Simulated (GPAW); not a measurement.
# Au (P6_3/mmc) in GPAW: further runs

The runs below take Au through band structure, equation of state, with PBEsol, LDA, r2SCAN.

Everything below comes from runs of GPAW 26.7.0. Logs are shortened: lines on timing, memory, paths and dates and some standing lists are left out, and cuts for length are marked. The log counts tension as positive stress, the text compression.

## Step 1: Starting point

The structure is hexagonal, space group P6_3/mmc (No. 194). The conventional cell has a = 2.900 Å, b = 2.900 Å, c = 4.880 Å, α = 90.00°, β = 90.00°, γ = 120.00°. Au (site symmetry -6m2) is surrounded by 12 Au at 2.90 to 2.96 Å.

This isn't the form of Au at room conditions, which is fcc.

## Step 2: Band structure, PBEsol

run.py

```python
from ase import Atoms
from ase.dft.bandgap import bandgap
from ase.io import write
from ase.units import GPa
from gpaw import GPAW, PW, setup_paths

setup_paths.insert(0, '.')

atoms = Atoms(['Au', 'Au'],
              cell=[[2.9, 0.0, 0.0],
                    [-1.45, 2.511473671, 0.0],
                    [0.0, 0.0, 4.88]],
              scaled_positions=[[0.6666666667, 0.3333333333, 0.25],
                                [0.3333333333, 0.6666666667, 0.75]],
              pbc=True)

calc = GPAW(mode=PW(600),
            xc='PBEsol',
            kpts={'size': (9, 9, 5), 'gamma': True},
            occupations={'name': 'fermi-dirac', 'width': 0.05},
            nbands=23,
            convergence={'density': 1e-05, 'energy': 1e-05},
            maxiter=150,
            txt='gpaw.txt')
atoms.calc = calc
energy = atoms.get_potential_energy()
forces = atoms.get_forces()
stress = atoms.get_stress()
calc.write('gs.gpw')
write('result.traj', atoms)
print(f'Energy: {energy:.6f} eV')
print('Forces (eV/A):')
print(forces.round(4))
print('Stress (GPa):', (stress / GPa).round(3))
print('Fermi level:', round(calc.get_fermi_level(), 4), 'eV')
print(f'Gap: {bandgap(calc)[0]:.4f} eV, direct: {bandgap(calc, direct=True)[0]:.4f} eV')

path = atoms.cell.bandpath('GMKGALHA,LM,KH', npoints=100, eps=1e-4)
bs_calc = calc.fixed_density(kpts=path, symmetry='off', nbands=34,
                             convergence={'bands': 'CBM+6.0', 'eigenstates': 1e-6}, txt='bands.txt')
bs = bs_calc.band_structure()
bs.write('bs.json')
print(f'Gap on the path: {bandgap(bs_calc)[0]:.4f} eV')
```

Potentials or basis: PAW data sets generated in the run's folder for this functional, pw.

Run with:

```
> gpaw-setup -f PBEsol Au
> OMP_NUM_THREADS=1 python run.py
```

gpaw.txt:

```text
__  _  _
 | _ |_)|_||  |
 |__||  | ||/\| - 26.7.0

Input parameters:
  mode=PW(ecut=600.0),
  convergence={'density': 1e-05, 'energy': 1e-05},
  kpts=MonkhorstPack(size=(9, 9, 5), gamma=True),
  maxiter=150,
  nbands=23,
  occupations=Occupations(name='fermi-dirac', width=0.05),
  xc=XC(name='PBEsol')

Diagonalizing LCAO Hamiltonian
Converting LCAO to pw mode

        Au

          Au

Atoms  # Å, Bohr magnetons
|   | symbol |         x |        y |        z |    initial magnetic moments |
|---|--------|-----------|----------|----------|-----------------------------|
| 0 |     Au |  1.450000 | 0.837158 | 1.220000 | ( 0.0000,  0.0000,  0.0000) |
| 1 |     Au | -0.000000 | 1.674316 | 3.660000 | ( 0.0000,  0.0000,  0.0000) |

Unit cell  # Å
| periodic |         x |        y |        z |  lengths |     angles |
|----------|-----------|----------|----------|----------|------------|
|      yes |  2.900000 | 0.000000 | 0.000000 | 2.900000 |  90.000000 |
|      yes | -1.450000 | 2.511474 | 0.000000 | 2.900000 |  90.000000 |
|      yes |  0.000000 | 0.000000 | 4.880000 | 4.880000 | 120.000000 |

Number of symmetries: 12
Symmetry operations  # r_c * U_cc + t_c -> r_c
|    | kind |            matrix            |
|----|------|------------------------------|
|  0 |  σ   |  1, 1, 0,  0,-1, 0,  0, 0, 1 |
|  1 |  S6  |  1, 1, 0, -1, 0, 0,  0, 0,-1 |
|  2 |  E   |  1, 0, 0,  0, 1, 0,  0, 0, 1 |
|  3 |  C2  |  1, 0, 0, -1,-1, 0,  0, 0,-1 |
|  4 |  C2  |  0, 1, 0,  1, 0, 0,  0, 0,-1 |
|  5 |  C3  |  0, 1, 0, -1,-1, 0,  0, 0, 1 |
|  6 |  S6  |  0,-1, 0,  1, 1, 0,  0, 0,-1 |
|  7 |  σ   |  0,-1, 0, -1, 0, 0,  0, 0, 1 |
|  8 |  σ   | -1, 0, 0,  1, 1, 0,  0, 0, 1 |
|  9 |  i   | -1, 0, 0,  0,-1, 0,  0, 0,-1 |
| 10 |  C3  | -1,-1, 0,  1, 0, 0,  0, 0, 1 |
| 11 |  C2  | -1,-1, 0,  0, 1, 0,  0, 0,-1 |

BZ-sampling:
  Number of BZ points: 405
  Number of IBZ points: 50

  Monkhorst-Pack size: [9, 9, 5]
  Monkhorst-Pack shift: [0, 0, 0]

K-points  # in reciprocal-cell coordinates
|     |                                coordinates |     weight |
|-----|--------------------------------------------|------------|
|   0 | (  0.00000000,   0.00000000,   0.00000000) | 0.00246914 |
|   1 | (  0.00000000,   0.00000000,   0.20000000) | 0.00493827 |
|   2 | (  0.00000000,   0.00000000,   0.40000000) | 0.00493827 |
|   3 | (  0.11111111,   0.00000000,  -0.40000000) | 0.01481481 |
|   4 | (  0.11111111,   0.00000000,  -0.20000000) | 0.01481481 |
|   5 | (  0.11111111,   0.00000000,   0.00000000) | 0.01481481 |
|   6 | (  0.11111111,   0.00000000,   0.20000000) | 0.01481481 |
|   7 | (  0.11111111,   0.00000000,   0.40000000) | 0.01481481 |
|   8 | (  0.22222222,  -0.11111111,   0.00000000) | 0.01481481 |
|   9 | (  0.22222222,  -0.11111111,   0.20000000) | 0.02962963 |
| ... |                                            |            |
|  49 | (  0.44444444,   0.44444444,   0.40000000) | 0.02962963 |

Plane wave coefficients: 1198
Cutoff: 600.0 eV

Spin-components: 1 (collinear spins)
Bands:           23
Projectors:      12
Spin-degeneracy: 2
Datatype:        complex128

Parallelization:
  kpt:    1
  domain: 1
  band:   1

Density:
  Valence electrons: 22.0
  Components: 1
  Grid points: [18 18 28]
  Charge: 0.0  # |e|

Potential:
  Grid points: [18 18 28]

species:
  Au:
    name:    Gold
    Z:       79.0
    valence: 11
    core:    68
    charge:  0.0  # [|e|]
    compensation charges:
      type: gauss
      rc: 0.42  # [Å]
      lmax: 2
    cutoffs:
      filter: 2.33  # [Å]
      core: 2.81  # [Å]
    projectors
    | kind |    occ | energy [eV] | rcut [Å] |
    |------|--------|-------------|----------|
    |   6s |  1.000 |      -5.766 |    1.323 |
    |   6p |  0.000 |      -0.708 |    1.323 |
    |   5d | 10.000 |      -6.915 |    1.323 |
    |    s |        |      21.446 |    1.323 |
    |    p |        |      26.504 |    1.323 |
    |    d |        |      20.296 |    1.323 |

    Using partial waves for Au as LCAO basis

Reference energy: -1032911.311445  # eV

eigensolver:
  PPCG
  Converge bands: occupied
  niter=2

density mixing:
  MSR1-Mixer
  Pratt-step length: 0.05
  Maximum mixing coefficient: 0.75
  Old densities: 10
  SVD Regularization: 0.005
  Good broyden scale: 1.0
  Trust region scale: 1.0
  Backstep threshold: 4.0
  History deletion threshold: 6.0
  Fourier metric: weight=20.0, sigma=0.015

occupation numbers:
  Fermi-Dirac:
    width: 0.0500  # eV

poisson solver:
  ecut: 4800.0  # eV

xc functional:
  name: PBEsol with 2 nearest neighbor stencil

convergence criteria:
- Maximum integral of absolute [dens]ity change: 1e-05 electrons / valence electron
- Maximum [total energy] change in last 3 cyles: 1e-05 eV / valence electron
- Maximum integral of absolute [eigenst]ate change: 4e-08 eV^2 / valence electron
maximum number of iterations: 150

SCF iterations
|iter     | |      energy | eigst |  dens |
|---------|-|-------------|-------|-------|
|iter:   1| |   -8.344271 | -0.38 |       |
|iter:   2| |   -8.206729 | -2.74 | -1.07 |
|iter:   3| |   -7.697053 | -1.95 | -1.12 |
|iter:   4| |   -7.692146 | -4.32 | -2.04 |
|iter:   5| |   -7.690541 | -4.35 | -2.33 |
|iter:   6| |   -7.690541 | -7.18 | -3.87 |
|iter:   7| |   -7.690540c| -7.54c| -4.23 |
|iter:   8| |   -7.690540c| -7.77c| -4.75 |
|iter:   9| |   -7.690540c| -8.50c| -5.46c|

Converged in 9 steps
Energy contributions relative to reference atoms: (reference = -1032911.311445)

Energy contributions:
  Kinetic:         -25.217971
  Coulomb:          21.212617
  Zero:              0.288290
  External:          0.000000
  Xc:               -3.972818
  Entropy:          -0.001318
  Spinorbit:         0.000000
  ----------------------------
  Free energy:      -7.691199
  Extrapolated:     -7.690540

dipole moment: (-0.000008, -0.000014, -0.000027)  # |e|*Ang

Fermi level: 9.034
Eigenvalues  # (at kpt = [0.000, 0.000, 0.000])
| band index |      eig [eV] | occ [0-2] |
|------------|---------------|-----------|
|          0 |        -0.400 |     2.000 |
|        ... |               |           |
|          4 |         4.705 |     2.000 |
|          5 |         4.994 |     2.000 |
|          6 |         4.994 |     2.000 |
|          7 |         5.657 |     2.000 |
|          8 |         5.657 |     2.000 |
|          9 |         6.927 |     2.000 |
[... 8 lines left out ...]
|         18 |        30.562 |     0.000 |
|         19 |        30.562 |     0.000 |
|        ... |               |           |
|         22 |        31.831 |     0.000 |

No gap
No difference between direct/indirect transitions

Forces  # eV/Ang
|       x |       y |        z |
|---------|---------|----------|
| 0.00000 | 0.00000 |  0.00004 |  # Au   0
| 0.00000 | 0.00000 | -0.00004 |  # Au   1

Stress tensor  # eV/Ang^3
|        x |         y |        z |
|----------|-----------|----------|
| 0.024889 | -0.000000 | 0.000000 |
| 0.000000 |  0.024889 | 0.000000 |
| 0.000000 |  0.000000 | 0.031194 |

# Writing to gs.gpw (mode='')
```

Run time: 72 s. Hardware: 1 thread of Arm Neoverse V1, shared host; peak memory 0.27 GiB.

What came out:

* Free energy: -7.6912 eV
* Pressure: -4.3 GPa
* Band gap along the path: none (metal or under the smearing width)

Levels at the corners of the path, in eV from the Fermi level:
| point | band 9 | band 10 | band 11 | band 12 | band 13 | band 14 |
| --- | --- | --- | --- | --- | --- | --- |
| Γ | -3.38 | -2.11 | -2.11 | -1.02 | 2.51 | 15.59 |
| M | -1.80 | -1.63 | 0.38 | 1.53 | 5.73 | 7.16 |
| K | -2.36 | -2.29 | 2.36 | 2.36 | 3.83 | 9.42 |
| Γ | -3.38 | -2.11 | -2.11 | -1.02 | 2.51 | 15.59 |
| A | -2.54 | -2.54 | -2.54 | -2.54 | 10.42 | 10.42 |
| L | -1.70 | -1.70 | 0.52 | 0.52 | 3.82 | 3.82 |
| H | -2.05 | -2.05 | 4.20 | 4.20 | 4.53 | 4.53 |
| A | -2.54 | -2.54 | -2.54 | -2.54 | 10.42 | 10.42 |
| L | -1.70 | -1.70 | 0.52 | 0.52 | 3.82 | 3.82 |
| M | -1.80 | -1.63 | 0.38 | 1.53 | 5.73 | 7.16 |
| K | -2.36 | -2.29 | 2.36 | 2.36 | 3.83 | 9.42 |
| H | -2.05 | -2.05 | 4.20 | 4.20 | 4.53 | 4.53 |

Caveat: with these Cu and Au data sets, volumes or pressures lay over 1.5 % or 2 GPa off other programs in two to four cells of ten; spin-orbit coupling is left out, which moves the levels of the heavy elements.

## Step 3: Band structure, LDA

run.py: that of step 2 with these lines changed.

```diff
@@ -4,5 +4,3 @@
 from ase.units import GPa
-from gpaw import GPAW, PW, setup_paths
-
-setup_paths.insert(0, '.')
+from gpaw import GPAW, PW
 
@@ -17,3 +15,3 @@
 calc = GPAW(mode=PW(600),
-            xc='PBEsol',
+            xc='LDA',
             kpts={'size': (9, 9, 5), 'gamma': True},
```

Potentials or basis: the program's PAW data sets (release 1.2.1) made for this functional, pw.

Run with:

```
> OMP_NUM_THREADS=1 python run.py
```

gpaw.txt:

```text
__  _  _
 | _ |_)|_||  |
 |__||  | ||/\| - 26.7.0

Input parameters:
  mode=PW(ecut=600.0),
  convergence={'density': 1e-05, 'energy': 1e-05},
  kpts=MonkhorstPack(size=(9, 9, 5), gamma=True),
  maxiter=150,
  nbands=23,
  occupations=Occupations(name='fermi-dirac', width=0.05),
  xc=XC(name='LDA')

Diagonalizing LCAO Hamiltonian
Converting LCAO to pw mode

        Au

          Au

Atoms  # Å, Bohr magnetons
|   | symbol |         x |        y |        z |    initial magnetic moments |
|---|--------|-----------|----------|----------|-----------------------------|
| 0 |     Au |  1.450000 | 0.837158 | 1.220000 | ( 0.0000,  0.0000,  0.0000) |
| 1 |     Au | -0.000000 | 1.674316 | 3.660000 | ( 0.0000,  0.0000,  0.0000) |

Unit cell  # Å
| periodic |         x |        y |        z |  lengths |     angles |
|----------|-----------|----------|----------|----------|------------|
|      yes |  2.900000 | 0.000000 | 0.000000 | 2.900000 |  90.000000 |
|      yes | -1.450000 | 2.511474 | 0.000000 | 2.900000 |  90.000000 |
|      yes |  0.000000 | 0.000000 | 4.880000 | 4.880000 | 120.000000 |

Number of symmetries: 12
[... 139 lines left out ...]
Energy contributions:
  Kinetic:         -23.592028
  Coulomb:          19.819512
  Zero:              0.263386
  External:          0.000000
  Xc:               -5.212720
  Entropy:          -0.001337
  Spinorbit:         0.000000
  ----------------------------
  Free energy:      -8.723187
  Extrapolated:     -8.722518

dipole moment: (-0.000008, -0.000014, -0.000027)  # |e|*Ang

Fermi level: 8.839
Eigenvalues  # (at kpt = [0.000, 0.000, 0.000])
| band index |      eig [eV] | occ [0-2] |
|------------|---------------|-----------|
|          0 |        -0.613 |     2.000 |
|        ... |               |           |
|          4 |         4.517 |     2.000 |
|          5 |         4.806 |     2.000 |
|          6 |         4.806 |     2.000 |
|          7 |         5.474 |     2.000 |
|          8 |         5.474 |     2.000 |
|          9 |         6.750 |     2.000 |
[... 8 lines left out ...]
|         18 |        30.398 |     0.000 |
|         19 |        30.398 |     0.000 |
|        ... |               |           |
|         22 |        31.845 |     0.000 |

No gap
No difference between direct/indirect transitions

Forces  # eV/Ang
|        x |        y |        z |
|----------|----------|----------|
| -0.00000 | -0.00000 |  0.00002 |  # Au   0
|  0.00000 | -0.00000 | -0.00002 |  # Au   1

Stress tensor  # eV/Ang^3
|         x |         y |        z |
|-----------|-----------|----------|
|  0.050820 | -0.000000 | 0.000000 |
| -0.000000 |  0.050820 | 0.000000 |
|  0.000000 |  0.000000 | 0.055093 |

# Writing to gs.gpw (mode='')
```

stdout:

```text
Energy: -8.722518 eV
Forces (eV/A):
[[-0. -0.  0.]
 [ 0. -0. -0.]]
Stress (GPa): [ 8.142  8.142  8.827  0.     0.    -0.   ]
Fermi level: 8.8387 eV
Gap: 0.0000 eV, direct: 0.0000 eV
Gap on the path: 0.0000 eV
```

bands.txt:

```text
Diagonalizing LCAO Hamiltonian
Converting LCAO to pw mode
convergence criteria:
- Maximum integral of absolute [eigenst]ate change: 1e-06 eV^2 / valence electron
maximum number of iterations: 150

SCF iterations
|iter     | |      energy | eigst |  dens |
|---------|-|-------------|-------|-------|
|iter:   1| |             | -0.54 |       |
[... 105 lines left out ...]
         [0.33333333, 0.33333333, 0.        ],
         [0.33333333, 0.33333333, 0.07142857],
         [0.33333333, 0.33333333, 0.14285714],
         [0.33333333, 0.33333333, 0.21428571],
         [0.33333333, 0.33333333, 0.28571429],
         [0.33333333, 0.33333333, 0.35714286],
         [0.33333333, 0.33333333, 0.42857143],
         [0.33333333, 0.33333333, 0.5       ]])),
  maxiter=150,
  nbands=34,
  occupations=Occupations(name='fermi-dirac', width=0.05),
  symmetry=Symmetry(point_group=False, time_reversal=False),
  xc=XC(name='LDA')
```

Run time: 68 s. Hardware: 1 thread of Arm Neoverse V1, shared host; peak memory 0.27 GiB.

Results:

- Free energy: -8.7232 eV
- Pressure: -8.4 GPa
- Band gap along the path: none (metal or under the smearing width)

Levels at the corners of the path, in eV from the Fermi level:
```
point  band 8  band 9  band 10  band 11  band 12  band 13  band 14  band 15
    Γ   -3.36   -3.36    -2.09    -2.09    -0.99     2.47    15.85    16.92
    M   -1.88   -1.78    -1.61     0.39     1.51     5.71     7.10     7.20
    K   -2.35   -2.35    -2.28     2.32     2.32     3.86     9.42     9.59
    Γ   -3.36   -3.36    -2.09    -2.09    -0.99     2.47    15.85    16.92
    A   -4.36   -2.52    -2.52    -2.52    -2.52    10.44    10.44    16.20
    L   -2.30   -1.68    -1.68     0.54     0.54     3.78     3.78    13.49
    H   -3.51   -2.04    -2.04     4.14     4.14     4.54     4.54     6.41
    A   -4.36   -2.52    -2.52    -2.52    -2.52    10.44    10.44    16.20
    L   -2.30   -1.68    -1.68     0.54     0.54     3.78     3.78    13.49
    M   -1.88   -1.78    -1.61     0.39     1.51     5.71     7.10     7.20
    K   -2.35   -2.35    -2.28     2.32     2.32     3.86     9.42     9.59
    H   -3.51   -2.04    -2.04     4.14     4.14     4.54     4.54     6.41
```

Caveat: with these Cu and Au data sets, volumes or pressures lay over 1.5 % or 2 GPa off other programs in two to four cells of ten; spin-orbit coupling is left out, which moves the levels of the heavy elements.

## Step 4: Equation of state, r2SCAN

run.py

```python
from ase import Atoms
from ase.eos import EquationOfState
from ase.io import Trajectory
from ase.units import GPa
from gpaw import GPAW, PW

atoms = Atoms(['Au', 'Au'],
              cell=[[2.9, 0.0, 0.0],
                    [-1.45, 2.511473671, 0.0],
                    [0.0, 0.0, 4.88]],
              scaled_positions=[[0.6666666667, 0.3333333333, 0.25],
                                [0.3333333333, 0.6666666667, 0.75]],
              pbc=True)

traj = Trajectory('eos.traj', 'w')
volumes, energies = [], []
for x in [0.94, 0.96, 0.98, 1.0, 1.02, 1.04, 1.06]:
    a = atoms.copy()
    a.set_cell(atoms.cell * x**(1 / 3), scale_atoms=True)
    calc = GPAW(mode=PW(600),
                xc='MGGA_X_R2SCAN+MGGA_C_R2SCAN',
                kpts={'size': (9, 9, 5), 'gamma': True},
                occupations={'name': 'fermi-dirac', 'width': 0.05},
                nbands=23,
                convergence={'density': 1e-05, 'energy': 1e-05},
                maxiter=150,
                txt=f'eos-{x:.2f}.txt')
    a.calc = calc
    energies.append(a.get_potential_energy(force_consistent=True))
    volumes.append(a.get_volume())
    p = -a.get_stress()[:3].mean() / GPa
    calc.write(f'eos-{x:.2f}.gpw')
    traj.write(a)
    print(f'{x:.2f} {volumes[-1]:10.4f} A^3 {energies[-1]:14.6f} eV {p:9.3f} GPa', flush=True)

v0, e0, B = EquationOfState(volumes, energies, eos='birchmurnaghan').fit()
print(f'V0 = {v0:.4f} A^3, E0 = {e0:.6f} eV, B0 = {B / GPa:.2f} GPa')
```

Potentials or basis: GPAW PAW data sets (gpaw-data 1.2.1), pw.

Run with:

```
> OMP_NUM_THREADS=1 python run.py
```

Run time: 13 min. Hardware: 1 thread of Arm Neoverse V1, shared host; peak memory 0.92 GiB.

It converged, with:

```yaml
Equilibrium_volume: "17.83 Å³/atom (rough: see the caveat)"
Bulk_modulus_at_fixed_shape_and_positions: 154 GPa (rough)
```

Energy against volume, from the lowest point:
| volume (Å³/atom) | energy (meV/atom) |
| --- | --- |
| 16.705 | 39.84 |
| 17.060 | 17.70 |
| 17.416 | 4.82 |
| 17.771 | 0.00 |
| 18.127 | 2.19 |
| 18.482 | 10.47 |
| 18.837 | 23.99 |

Caveat: with these Cu and Au data sets, volumes or pressures lay over 1.5 % or 2 GPa off other programs in two to four cells of ten; the cell was scaled at fixed shape and fractional positions, which overstates the stiffness of a crystal with free parameters, most of all of layers and chains; the PAW data sets were made with another functional, which shifts forces and pressure a little. Spin-orbit coupling is left out, which matters for the levels of Au.

## Step 5: Equation of state, LDA

run.py: that of step 4 with these lines changed.

```diff
@@ -20,3 +20,3 @@
     calc = GPAW(mode=PW(600),
-                xc='MGGA_X_R2SCAN+MGGA_C_R2SCAN',
+                xc='LDA',
                 kpts={'size': (9, 9, 5), 'gamma': True},
```

Potentials or basis: the program's PAW data sets (release 1.2.1) made for this functional, pw.

Run with:

```
> OMP_NUM_THREADS=1 python run.py
```

It took 2.2 min on 1 thread of Arm Neoverse V2, shared host; peak memory 0.26 GiB.

It converged, with:

| Property | Result |
| --- | --- |
| Equilibrium volume | 16.90 Å³/atom |
| Bulk modulus at fixed shape and positions | 193 GPa |
| Pressure derivative of the bulk modulus | 5.9 |

Energy against volume, from the lowest point:
| volume (Å³/atom) | energy (meV/atom) |
| --- | --- |
| 16.705 | 0.61 |
| 17.060 | 0.00 |
| 17.416 | 7.84 |
| 17.771 | 22.97 |
| 18.127 | 44.41 |
| 18.482 | 71.28 |
| 18.837 | 102.81 |

Caveat: with these Cu and Au data sets, volumes or pressures lay over 1.5 % or 2 GPa off other programs in two to four cells of ten; the cell was scaled at fixed shape and fractional positions, which overstates the stiffness of a crystal with free parameters, most of all of layers and chains.

## Step 6: For comparison

An earlier run on the cell as given: functional PBEsol; potentials or basis PAW data sets generated in the run's folder for this functional; cutoff 600 eV; basis pw; k mesh 11 × 11 × 6; occupations fermi-dirac, width 0.05 eV; no spin polarisation.

- Pressure: -4.1 GPa
- Band gap on the k mesh: none (metal or under the smearing width)

## Step 7: Overview

```tsv
task	level	potentials or basis	k mesh	band path	band points	pressure (GPa)
band structure	PBEsol	PAW data sets generated in the run's folder for this functional, pw	9 × 9 × 5	GMKGALHA,LM,KH	100	-4.3
band structure	LDA	the program's PAW data sets (release 1.2.1) made for this functional, pw	9 × 9 × 5	GMKGALHA,LM,KH	100	-8.4
equation of state	r2SCAN	GPAW PAW data sets (gpaw-data 1.2.1), pw	9 × 9 × 5	-	-	-
equation of state	LDA	the program's PAW data sets (release 1.2.1) made for this functional, pw	9 × 9 × 5	-	-	-
single point	PBEsol	PAW data sets generated in the run's folder for this functional, pw	11 × 11 × 6	-	-	-4.1
```

Alike in all rows: no spin polarisation; cell as given; cutoff (eV) 600; smearing fermi-dirac 0.05 eV.

Caveats: with these Cu and Au data sets, volumes or pressures lay over 1.5 % or 2 GPa off other programs in two to four cells of ten; spin-orbit coupling is left out, which moves the levels of the heavy elements (some runs); the cell was scaled at fixed shape and fractional positions, which overstates the stiffness of a crystal with free parameters, most of all of layers and chains (some runs); the PAW data sets were made with another functional, which shifts forces and pressure a little (some runs).

Absolute energies hang on the potentials; compare differences alone.
